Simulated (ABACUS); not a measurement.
The system is GeAs.

```
As Ge
1.0
    -1.86660    1.86660    3.02904
     1.86660   -1.86660    3.02904
     1.86660    1.86660   -3.02904
As Ge
1 1
Cartesian
  0.0000 0.0000 2.5198
  0.0000 0.0000 6.0463
```

Measurements of this composition are mostly on another form, of space group No. 12.

```yaml
Program: ABACUS 3.10.1
Task: single point
Functional: PBE
Potentials_or_basis: PseudoDojo NC SR 0.4.1 PBE standard
Cutoff: 1361 eV
Density_cutoff: 5442 eV
Basis: DZP LCAO (the cutoffs set its grid)
k_mesh: 10 × 10 × 10
Occupations: fermi-dirac, width 0.05 eV
Spin: no spin polarisation
```

On this cell: pressure 0.8 GPa; largest force 0.080 eV/Å; band gap on the k mesh none (metal or under the smearing width).

The same run follows on a disturbed copy (atoms moved at random, drawn with an rms of 0.05 Å):

```
As Ge
1.0
    -1.86660    1.86660    3.02904
     1.86660   -1.86660    3.02904
     1.86660    1.86660   -3.02904
As Ge
1 1
Cartesian
  -0.0427 0.0608 2.5396
  0.0136 0.0646 6.0488
```

What does the disturbed cell give?

The energy (extrapolated to zero smearing) moves by +2.5 meV/atom; pressure 0.7 GPa; largest force 0.191 eV/Å; band gap on the k mesh none (metal or under the smearing width).

Forces on the atoms (eV/Å):
```
As   0.186  0.013 -0.041
Ge  -0.186 -0.013  0.041
```

Stress tensor (GPa, compression positive):
```
 1.13  0.05  0.38
 0.05  1.07  0.03
 0.38  0.03 -0.12
```

Caveats: the atomic orbitals were generated for these runs and aren't a published set; the basis of atomic orbitals isn't converged, which shifts pressures, moduli and gaps.

Of two timed runs behind this (PBE single point; inputs of 2 atoms), the shorter took 10 s of wall time and the longer 15 s, on 4 MPI ranks of Intel Xeon Platinum 8375C (Ice Lake). Launch command: `OMP_NUM_THREADS=1 mpirun -np 4 abacus > log`. The hosts were shared with other jobs, which can slow a run.
